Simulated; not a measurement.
# SiO₂: the gap under pressure

SiO₂, Ama2, a = 8.393 Å, b = 8.892 Å, c = 5.054 Å. This isn't the usual stable structure of the compound. The program: PBE, PAW, 420 eV, Γ-centred 4×6×6 mesh on 12 atoms, Gaussian smearing 0.02 eV; no spin polarisation. Cell and atoms are relaxed at each pressure, and no other structure is tried, so the rows at high pressure may lie past a change of phase. The gap is sought over the whole zone. The pressures are the targets, met within 0.03 GPa.

| P (GPa) | gap y (eV) |
| --- | --- |
| -2.0 | 5.383 |
| 0.0 | 5.617 |
| 2.0 | 5.811 |
| 5.0 | ? |
| 10.0 | 6.205 |
| 20.0 | 6.193 |

Fit y = E0 + αP + βP² to the other rows and predict the missing gap.

Least squares on the rows shown. y = 5.6074 + 0.094456 P − 0.0032711 P². So α = 94.5 meV/GPa at zero pressure. With a term in P³ added, the coefficient of P becomes 0.1065, 13 % more, which shows how far this figure hangs on the form. At P = 5.0 the fit asked for gives 5.998 eV. The run gave 6.024 eV, so the fit is 0.026 eV too low, within twice the rms miss on the fitted rows (0.019 eV). Note that among the fitted rows a band edge sits at another point of the zone at 10, 20 GPa than at zero pressure, so one curve spans more than one gap.

Semilocal functionals give gaps under the measured ones; changes of the gap mostly carry over better.

Timing: 12 of the runs behind this (inputs of 12 atoms) took 42 s to 3.2 min of wall time each (median 81 s), on 2 threads of Arm Neoverse V1 or Arm Neoverse V2. Of these: PBE cell relaxation, 3.2 min. Launch command: `dft run input.yaml --threads 2 --pin off --max-ram 5120MiB --backend cpu --events-out ev --progress --plain --runs-dir out`. The hosts were shared, and the program was a development build.
